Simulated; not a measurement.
Formation energy of CaMn2As2

Computed with an electronic-structure code (plane waves, PAW, 420 eV cutoff): PBE, scalar-relativistic, collinear spin, 8×8×4 k-mesh, Gaussian smearing of 0.05 eV. The datasets are the program's generated set soft_2.

The chain of runs began from a structure of the Materials Project database, expanded in volume; all values here are this work's own. Such entries can be computed or ordered models and not known phases.

Symmetry: P-3m1, No. 164, trigonal system. The conventional cell has a = 4.153 Å, b = 4.153 Å, c = 6.958 Å, α = 90.00°, β = 90.00°, γ = 120.00°. As (site symmetry 3m) is surrounded by 4 Mn at 2.44 to 2.55 Å. Around Ca (site symmetry -3m) lie 6 As at 3.02 Å. Mn (site symmetry 3m) has 4 As at 2.44 to 2.55 Å as nearest neighbours. (Shells end 15 % past the nearest neighbour.)

The elements were computed in their standard states with the same datasets, cutoff and functional. The compound's run is antiferromagnetic, with site spin moments Mn 3.48, -3.48 μB. Absolute energies hang on the potentials; compare differences alone.

Energy of the relaxed cell (5 atoms, smearing extrapolated to zero): -19329.682 eV. Elements, in eV/atom: As -4856.136, Ca -1816.860, Mn -3898.849.

**Question.** What is the formation energy?

**Answer.** [-19329.682 − (2 × -4856.136 + 1 × -1816.860 + 2 × -3898.849)] / 5 = -0.57 eV/atom, or -55 kJ per mole of atoms.

The value is for 0 K, without zero-point energy. A negative value shows stability against the elements alone, not against other compounds or structures.

The run wasn't fully tested for a lower electronic state. Site moments are of spin, integrated over atomic spheres.

The run behind this (5 atoms in its input, 3 SCF iterations) needed 95 s (wall time) on 4 threads of Arm Neoverse V1, with a peak memory of 1.1 GiB. The command was `dft run input.yaml --threads 4 --pin off --max-ram 7168MiB --backend cpu --events-out ev --progress --plain --runs-dir out`. The host was shared, and the program was a development build.
